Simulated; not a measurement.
## Li₂O: where the heat goes in a short trajectory

Level of theory: DFT PBE, scalar-relativistic, plane waves, PAW. Cutoff 420 eV, shifted (0.5, 0.5, 0.5 steps) 2×2×2 k-points, Fermi–Dirac smearing of 0.02 eV. The mesh is coarse. No spin polarisation.

18 atoms start on the lattice sites below (V = 147.8 Å³, 1.00 times the source cell's; static pressure 0.37 GPa, largest force component 0.00 eV/Å) with velocities drawn for 200 K; constant energy, fixed cell, 66 steps of 0.75 fs.

```
Li O
1.0
     4.61900    2.30950   -2.30950
     2.30950    4.61900    2.30950
     4.61900   -2.30950    2.30950
Li O
12 6
Direct
  0.45833 0.33333 0.62500
  0.79167 0.66667 0.62500
  0.95833 0.33333 0.12500
  0.29167 0.66667 0.12500
  0.62500 0.00000 0.12500
  0.12500 0.00000 0.62500
  0.37500 0.00000 0.87500
  0.70833 0.33333 0.87500
  0.87500 0.00000 0.37500
  0.20833 0.33333 0.37500
  0.54167 0.66667 0.37500
  0.04167 0.66667 0.87500
  0.50000 0.00000 0.50000
  0.83333 0.33333 0.50000
  0.00000 0.00000 0.00000
  0.33333 0.33333 0.00000
  0.66667 0.66667 0.00000
  0.16667 0.66667 0.50000
```

```
t (fs) T (K) kinetic energy (meV/atom) potential energy over the first frame (meV/atom) P with the kinetic part (GPa)
   0.0    200                       24.4                                               0.0                           0.71
   3.0    189                       23.1                                               1.4                           0.73
   6.0    158                       19.3                                               5.1                           0.81
   9.0    117                       14.3                                              10.1                           0.92
  12.0     76                        9.3                                              15.1                           1.03
  15.0     46                        5.6                                              18.8                           1.14
  18.0     32                        4.0                                              20.5                           1.22
  21.0     36                        4.3                                              20.1                           1.25
  24.0     50                        6.1                                              18.3                           1.26
  27.0     69                        8.4                                              16.0                           1.24
  30.0     86                       10.5                                              13.9                           1.20
  33.0     99                       12.1                                              12.3                           1.17
  36.0    108                       13.2                                              11.3                           1.13
  39.0    113                       13.8                                              10.6                           1.10
  42.0    116                       14.2                                              10.3                           1.08
  45.0    118                       14.4                                              10.0                           1.06
  48.0    119                       14.5                                               9.9                           1.05
```

T counts 3N − 3 degrees of freedom. Means over every step of the second half, not only the rows shown: T = 102 K, kinetic energy 12.4 meV/atom, potential energy 12.0 meV/atom, P = 1.13 GPa.

Does the potential energy follow equipartition for harmonic vibrations?

In a harmonic crystal each vibration holds as much potential as kinetic energy on average, here 12.4 meV/atom. The run has 12.0, a ratio of 0.97. That is near one, as for a crystal vibrating about its sites. At constant energy a start from the lattice sites hands about half of the kinetic energy to the potential, so T should settle near 100 K. So short a run gives a rough mean.

Split the rise of pressure into the kinetic part and the rest. Can a thermal Grüneisen parameter be estimated?

The program counts the kinetic part as N k_B T/V = 0.17 GPa. The pressure lies 0.76 GPa over the static one in all, so the forces add 0.59 GPa. For a harmonic mode with ω ∝ V^(−γ) and an amplitude that scales with the cell, the forces add (2γ − 2/3)U/V, which needs no equipartition; when U equals the kinetic energy K, this and the kinetic part 2K/(3V) sum to the Mie–Grüneisen γE_th/V. With U = N × 12.0 meV, γ = 1/3 + V ΔP_forces/(2U) = 1.59, for harmonic vibrations a mean over the modes weighted by their potential energy, for uniform scaling of the cell (in a layered or otherwise anisotropic crystal this differs from γ under hydrostatic pressure). Most solids fall between 1 and 3, and tetrahedral, framework and layered ones often lower; anharmonic motion and pressure swings in a cell of 18 atoms make this value uncertain by tenths or more.

Cost: 1 run of about 2.8 core-minutes (earlier runs that led there not counted), on Intel Xeon Platinum 8259CL (Skylake/Cascade Lake) (shared hosts).